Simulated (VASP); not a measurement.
# V: density of states at the Fermi level

V, Im-3m (no. 229), 1 atom in the cell. PBE, density of states on a second, denser mesh; PAW potentials V_sv (PBE set).

## Input

INCAR:
```
PREC     = Accurate       # precision mode
ENCUT    = 700            # plane-wave cutoff, eV
EDIFF    = 1E-6           # SCF threshold, eV
ISMEAR   = -5             # smearing method
SIGMA    = 0.05           # smearing width, eV
LASPH    = T              # aspherical terms in the spheres
LREAL    = F              # projectors in reciprocal space
ALGO     = Normal         # electronic algorithm
NELM     = 120            # most SCF steps
LWAVE    = F              # write WAVECAR
LCHARG   = F              # write CHGCAR
NBANDS   = 18             # bands
KPAR     = 2            
GGA      = PE             # functional
ISPIN    = 2              # spin polarisation
MAGMOM   = 2              # initial moments
LMAXMIX  = 4              # l up to which the mixer works
NEDOS    = 3001           # points of the DOS
KSPACING_OPT= 0.065         
```

KPOINTS:
```
Automatic mesh
0
Gamma
  10 10 10
  0 0 0
```

POSCAR:
```
V
1.0
   -1.5143500000      1.5143500000      1.5143500000
    1.5143500000     -1.5143500000      1.5143500000
    1.5143500000      1.5143500000     -1.5143500000
V
1
Direct
    0.0000000000      0.0000000000      0.0000000000
```

Commands:
```
cat potpaw_PBE.64/V_sv/POTCAR > POTCAR
mpirun -np 2 vasp_std > vasp.out
```

## Result

- States at the Fermi level (1/eV/atom): 1.903
- Electronic specific heat, bare bands (mJ/mol-atom K²): 4.49
- Fermi level on the dense mesh (eV): 9.318
- k points of the second mesh: 2456

VASP 6.6.1 took 270 s on 2 cores (Intel Xeon Platinum 8488C (Sapphire Rapids)), a shared host.
